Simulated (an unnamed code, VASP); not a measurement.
## Two plane-wave programs on Ga3N

```
Ga N
1.0
     4.06047    0.00000    0.00000
     0.00000    4.06047    0.00000
     0.00000    0.00000    4.06047
Ga N
3 1
Cartesian
  0.0000 2.0302 2.0302
  2.0302 0.0000 2.0302
  2.0302 2.0302 0.0000
  0.0000 0.0000 0.0000
```

Alike in both runs: task single point; functional PBE; k mesh 4 × 4 × 4; occupations gaussian, width 0.1 eV; no spin polarisation.

|  | VASP | unnamed code |
| --- | --- | --- |
| version | VASP 6.6.1 | unnamed code |
| potentials or method | VASP PAW PBE potentials, release 64 (Ga_d, N) | scalar-relativistic, plane waves, PAW |
| plane-wave cutoff (eV) | 520 | 420 |
| valence electrons in the cell | 44 | 44 |

|  | VASP | unnamed code | unnamed code less VASP |
| --- | --- | --- | --- |
| gap on the k mesh at the Fermi level (eV) | none | none | - |
| pressure (GPa) | -4.8 | -4.8 | -0.07 |

A gap of «none» marks a metal or a gap that the smearing closes. With one functional, cell and mesh, what is left measures potentials, basis and numerics.

Caveats: the k mesh is coarse (spacing up to 0.39 Å⁻¹), so the values aren't converged.

How long it took:

|  | VASP | unnamed code |
| --- | --- | --- |
| wall time | not given | 3 s |
| run on | 1 core | 1 thread |
| processor | Intel Xeon Platinum 8259CL (Skylake/Cascade Lake) | not recorded |
| launch command | `mpirun -np 1 vasp_std > vasp.out` | `dft run input.yaml --threads 1 --pin off --max-ram 1331MiB --backend cpu --events-out ev --progress --plain --runs-dir out` |

Each time is that of a single run on a host shared with other jobs, which can slow it. A time includes anything else that the run computed. The unnamed code was a development build. These times show the scale of the cost.
